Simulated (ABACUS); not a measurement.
Crystal: GaAgS2.

```xyz
8
Lattice="4.0664 -4.0671 0.0000 4.0664 4.0671 0.0000 -4.0592 0.0000 5.1972" Properties=species:S:1:pos:R:3 pbc="T T T"
Ag    1.9734    3.0669    2.6300
Ag    4.0030   -3.0669    0.0314
Ga    1.9626   -1.0146    2.6312
Ga    3.9923    1.0146    0.0326
S     5.8726    1.1819    1.3245
S     0.0916   -0.8669    3.9387
S     3.8430   -1.1819    3.9232
S     2.1212    0.8669    1.3400
```

The cell comes from a database or a generator and needn't be the stable form of this composition.

```yaml
Program: ABACUS 3.10.1
Task: single point
Functional: PBE
Potentials_or_basis: PseudoDojo NC SR 0.4.1 PBE standard
Cutoff: 1116 eV
Density_cutoff: 4463 eV
Basis: plane waves
k_mesh: 5 × 5 × 5
Occupations: fermi-dirac, width 0.05 eV
Spin: no spin polarisation
```

On this cell: pressure 2.1 GPa; largest force 0.211 eV/Å; band gap on the k mesh 1.08 eV, direct.

The same run follows on a disturbed copy (atoms moved at random, drawn with an rms of 0.05 Å):

```
Ag Ga S
1.0
     4.06645   -4.06711    0.00000
     4.06645    4.06711    0.00000
    -4.05923    0.00000    5.19723
Ag Ga S
2 2 4
Direct
  0.12378 0.86547 0.50787
  0.87124 0.11744 0.01081
  0.61794 0.37154 0.51025
  0.35754 0.62288 0.00464
  0.70740 0.00006 0.26547
  0.50107 0.28851 0.76104
  0.00252 0.70285 0.76232
  0.28476 0.49872 0.26271
```

Question: What does the disturbed cell give?

Answer: The energy moves by +12.1 meV/atom; pressure 2.5 GPa; largest force 1.310 eV/Å; band gap on the k mesh 1.13 eV, direct.

Forces in eV/Å, atoms in the order of the input:
```
Ag   0.072  0.179  0.072
Ag   0.005  0.010  0.017
Ga   0.181 -0.057 -0.030
Ga   0.322 -1.084  0.651
S   -0.062 -0.337 -0.253
S   -0.489  0.065  0.298
S    0.106  1.160 -0.600
S   -0.134  0.064 -0.155
```

Stress tensor (GPa, compression positive):
```
 1.72 -0.04 -0.55
-0.04  3.18 -0.84
-0.55 -0.84  2.63
```

Of two timed runs behind this (PBE single point; inputs of 8 atoms), the shorter needed 99 s of wall time and the longer 2.8 min, on 4 MPI ranks of Intel Xeon 6975P-C (Granite Rapids). Launch command: `OMP_NUM_THREADS=1 mpirun -np 4 abacus > log`. The hosts were shared with other jobs.
